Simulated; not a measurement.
**SnP: response to equal strain of all cell vectors**

The task here is to estimate one member of a computed series from the others.

Program: an electronic-structure code. Level of theory: DFT PBE, scalar-relativistic, plane waves, PAW. These are calculated values, not measurements.

## The structure to begin with

The structure is cubic, space group Fm-3m (No. 225). Conventional cell: a = 5.591 Å, b = 5.591 Å, c = 5.591 Å, α = 90.00°, β = 90.00°, γ = 90.00°. Sn (site symmetry m-3m) is surrounded by 6 P at 2.80 Å. P (site symmetry m-3m) is surrounded by 6 Sn at 2.80 Å.

As a file:

```
CELL_PARAMETERS angstrom
2.79565 2.79565 0.00000
-2.79565 2.79565 0.00000
0.00000 0.00000 5.59129
ATOMIC_POSITIONS crystal
Sn 0.50000 0.50000 0.00000
Sn 0.00000 0.00000 0.50000
P 0.00000 0.00000 0.00000
P 0.50000 0.50000 0.50000
```

It goes back to an entry of the Materials Project, which need not be the stable form.

The unstrained cell comes from an earlier run at this level (4 atoms, E(σ→0) -13559.8599 eV, gap none (metal)).

The first run:

The input, input.yaml:

```yaml
crystal:
  lattice:
    - [2.7676897184, 2.7676897184, 0.0]
    - [-2.7676897184, 2.7676897184, 0.0]
    - [0.0, 0.0, 5.5353794368]
  atoms:
    - { symbol: Sn, position: [0.5, 0.5, 0.0] }
    - { symbol: Sn, position: [0.0, 0.0, 0.5] }
    - { symbol: P, position: [0.0, 0.0, 0.0] }
    - { symbol: P, position: [0.5, 0.5, 0.5] }
basis:
  ecutwfc: 420
kpoints:
  mp_grid: { grid: [10, 10, 8] }
hamiltonian:
  xc: pbe
scf:
  occupations: { method: gaussian, width: 0.1 }
output:
  forces: true
  stress: true
  eigenvalues: true
```

Among the steps run: The cell strained by -1.0 %; At +1.0 %; Strain -2.0 %; At +2.0 %; Strain -3.0 %; Strain +3.0 %.

One of the session's tables, all rows but one given; the rest of the session is left out.

Lengths are those of the vectors of the cell that was run; stresses in GPa:

```
strain (%)  ΔE (meV/atom)  a (Å)  b (Å)  c (Å)
      -3.0           47.2  3.835  3.835  5.424
      -2.0           20.7  3.875  3.875  5.479
      -1.0            5.2  3.914  3.914  5.535
      +0.0            0.0  3.954  3.954  5.591
      +1.0              ?      ?      ?      ?
      +2.0           16.3  4.033  4.033  5.703
      +3.0           35.8  4.072  4.072  5.759
```

**Question.** Estimate the row for strain (%) = +1.0.

Worked estimate for «ΔE (meV/atom)». A straight line through the neighbours (0.0, 0.0) and (2.0, 16.3) gives 0.0 + (16.3 − 0.0) × (1.0 − 0.0) / (2.0 − 0.0) = 8.2; a parabola fitted to 4 rows on both sides gives 4.0.

The run gave: ΔE (meV/atom): 4.0; a (Å): 3.993; b (Å): 3.993; c (Å): 5.647. In «ΔE (meV/atom)» the line misses by +4.2 and the parabola by 0.0.

ΔE is over the unstrained cell. Stress in GPa, positive in compression, on the Cartesian axes of the input. 

Wall times: PBE single point (7 runs, 4 atoms), 9.9 to 15 s each; PBE cell relaxation (2 atoms), 19 s. They ran on one thread (processor not recorded). This isn't a like-for-like benchmark. The program was a development build.
